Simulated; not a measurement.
A (001) slab of Ti2O (P-3m1 (No. 164)), 8 planes, outer planes Ti (top) and Ti (bottom), with 8 atoms (Ti6O2) in a surface cell of A = 7.685 Å², as cut from the bulk:

```yaml
crystal:
  lattice:
    - [2.97897, 0.00000, 0.00000]
    - [-1.48949, 2.57986, 0.00000]
    - [0.00000, 0.00000, 26.85785]
  atoms:
    - { symbol: Ti, position: [0.66667, 0.33333, 0.27925] }
    - { symbol: Ti, position: [0.33333, 0.66667, 0.36292] }
    - { symbol: O, position: [0.00000, 0.00000, 0.41054] }
    - { symbol: Ti, position: [0.66667, 0.33333, 0.45816] }
    - { symbol: Ti, position: [0.33333, 0.66667, 0.54184] }
    - { symbol: O, position: [0.00000, 0.00000, 0.58946] }
    - { symbol: Ti, position: [0.66667, 0.33333, 0.63708] }
    - { symbol: Ti, position: [0.33333, 0.66667, 0.72075] }
```

Method: DFT PBE, scalar-relativistic, plane waves, PAW. Settings: cutoff 420 eV, Γ-centred mesh 12×12×1 on the computed 8-atom cell, Gaussian smearing of 0.10 eV; no spin polarisation. The cell repeats along c with a dipole correction in the vacuum.

The relaxed slab holds 2 formula units of Ti₂O and 2 further Ti. Against those formula units in the bulk and the further Ti in its standard state it lies 2.009 eV higher. The formation energy of Ti₂O from the standard states is -5.401 eV a formula unit (uncorrected, no zero-point or thermal terms).

Task: Over what range can the chemical potential of Ti vary, and what is the surface energy at both ends?

Result: In contact with the bulk, 2μ(Ti) + μ(O) is fixed. With Δμ counted from the standard states, Δμ(Ti) ≤ 0 keeps elemental Ti from forming, and Δμ(O) ≤ 0 requires Δμ(Ti) ≥ ΔH/2 = -2.700 eV. Other compounds of Ti and O can narrow this range. Then γ, the mean of both faces, = [2.009 eV − 2.00·Δμ(Ti)]/(2A). At the Ti-rich end (Δμ = 0): 2.009/(2 × 7.685) × 16.02 = 2.09 J/m². At the Ti-poor end: (2.009 + 5.400)/(2 × 7.685) × 16.02 = 7.72 J/m².

Task: How does its energy depend on growth conditions?

Result: It carries an excess of Ti, so its energy falls by 2.08 J/m² for each eV that μ(Ti) rises: Ti-rich conditions lower it; whether it appears depends on the other terminations.

Spin polarisation was left out, and a magnetic state may lie lower.

Time and hardware: 6 of the runs behind this (inputs of 2 to 8 atoms) took 4.6 s to 2.2 min of wall time each (median 37 s), on 1 to 4 threads of various Arm Neoverse and Intel Xeon processors (where recorded). For example: PBE single point (2 runs, 3 to 8 atoms), 4.6 to 34 s each on one thread; PBE cell relaxation (3 atoms), 66 s on one thread; PBE relaxation (8 atoms), 2.2 min on one thread. Launch command of the longest: `dft run input.yaml --threads 1 --pin off --max-ram 2560MiB --backend cpu --events-out ev --progress --plain --runs-dir out`. The times give a sense of scale, and aren't a controlled comparison. Some hosts were shared, and the program was a development build.
